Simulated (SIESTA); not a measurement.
## CuO: equation of state with LDA

Crystal: CuO.

```
Cu O
1.0
     2.87950    0.00000    0.00000
     0.03907    2.87928    0.00000
     0.01750    0.01724    5.17634
Cu O
2 2
Direct
  0.00000 0.50000 0.00000
  0.50000 0.00000 0.50000
  0.99842 0.00167 0.74989
  0.00158 0.99833 0.25011
```

The cell comes from a database or a generator and needn't be the stable form of this composition.

```yaml
Program: SIESTA 5.4.2
Task: equation of state
Functional: LDA
Potentials_or_basis: PseudoDojo 0.4 standard (LDA files)
Basis: DZP (energy shift 0.003 Ry; two zetas on semicore shells)
Grid_cutoff: 800 Ry
Energy_shift: 0.003 Ry
k_mesh: 9 × 9 × 5
Occupations: fermi-dirac, width 0.05 eV
Spin: no spin polarisation
```

```json
{
 "Equilibrium volume": "10.33 Å³/atom",
 "Bulk modulus at fixed shape and positions": "193 GPa",
 "Pressure derivative of the bulk modulus": "4.8"
}
```

Energy against volume, from the lowest point:
```csv
volume (Å³/atom),energy (meV/atom)
10.085,3.54
10.300,0.00
10.515,1.91
10.729,8.64
10.944,19.69
11.158,34.52
11.373,52.73
```

All runs of the series together: 5.4 min on 1 thread of Intel(R) Xeon(R) 6975P-C (Granite Rapids), on a shared host.

Caveat: short orbitals over semicore shells can move pressures by several GPa; the cell was scaled at fixed shape and fractional positions, which overstates the stiffness of a crystal with free parameters, most of all of layers and chains; the basis of atomic orbitals isn't converged, which shifts pressures, moduli and gaps; the run has no spin polarisation.
